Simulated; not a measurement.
**SiO2: ideal shear of a crystal plane**

All numbers below come from DFT PBE, scalar-relativistic, plane waves, PAW. The runs took a 420 eV cutoff, a Γ-centred 5×5×2 mesh and Gaussian smearing (0.05 eV). No spin polarisation. Energies are free energies at this smearing, counted from the undisturbed cell; pressure is positive in compression.

Zero of the scan (relaxed at this level; this form isn't the usual structure):

```xyz
18
Lattice="-5.1054 0.0000 0.0000 -2.5527 -4.4214 0.0000 0.0000 0.0000 11.1701" Properties=species:S:1:pos:R:3 pbc="T T T"
Si   -3.8290   -2.2107    8.8430
Si   -3.8290   -2.2107    3.2579
Si   -1.2763   -2.2107   10.7047
Si   -1.2763   -2.2107    5.1196
Si   -2.5527    0.0000    6.9813
Si   -2.5527    0.0000    1.3963
O    -1.5930   -0.9197    0.4654
O    -1.5930   -0.9197    6.0505
O    -5.1054   -1.8395    9.7738
O    -5.1054   -1.8395    4.1888
O    -4.1457   -3.5017    7.9121
O    -4.1457   -3.5017    2.3271
O    -6.0650   -3.5017    0.4654
O    -6.0650   -3.5017    6.0505
O    -2.5527   -2.5819    9.7738
O    -2.5527   -2.5819    4.1888
O    -3.5123   -0.9197    7.9121
O    -3.5123   -0.9197    2.3271
```

The cut lies on the cell's a–b face, a (0 0 1) plane (indices in the standard cell, whose axes needn't be the Cartesian ones shown) of area 22.57 Å², between layers 0.93 Å apart. Vector c is tilted by f times 1·a − 1·b (length 5.105 Å) with the atoms' Cartesian places fixed: one unrelaxed fault a cell. The traction is dγ/du, the slope of γ against the slip u in Å. Some rows repeat others by symmetry and weren't run.

| f | γ (mJ/m²) | traction (GPa) |
| --- | --- | --- |
| 0.0000 | 0 | 0.0 |
| 0.1000 | 3997 | 174.5 |
| 0.2000 | 16625 | 237.0 |
| 0.3000 | 17933 | -188.8 |
| 0.4000 | 7311 | -144.2 |
| 0.5000 | 4179 | 0.0 |
| 0.6000 | 7311 | 144.2 |
| 0.7000 | 17933 | 188.8 |
| 0.8000 | 16625 | -237.0 |
| 0.9000 | 3997 | -174.5 |

Question: Read off the first barrier and the stress needed to climb it, and compare with Frenkel's sinusoid.

Answer: The traction changes sign between f = 0.200 and 0.300, so by linear interpolation the first maximum lies at f = 0.256, a slip of 1.31 Å, with γ ≈ 20038 mJ/m², which stands in for the unstable fault energy γ_us, and the steepest sampled slope before it is 237.0 GPa. A sinusoid γ = γ_us sin²(πu/λ) with its maximum there has λ = 2.61 Å and a largest slope πγ_us/λ = 241.1 GPa (1 mJ/m² per Å = 0.01 GPa). The stand-in is too high: the stress and forces give a traction of 278.8 GPa across the line at this point, so it is no saddle, and slip that bends off the line crosses lower.

Question: Is there a metastable fault on this line?

Answer: The samples dip to a local minimum of 4179 mJ/m² at f = 0.500. If it survives relaxation and slip across the line, it is a planar fault that lets a dislocation split into partials, more widely the lower its energy (an antiphase boundary, where the slip puts unlike atoms in each other's places).

The cut is rigid; relaxing the faces lowers these energies and usually the stresses.

Cost: 6 runs of about 2.8 core-minutes in all, on AMD EPYC 7B13 (Zen 3) (shared hosts).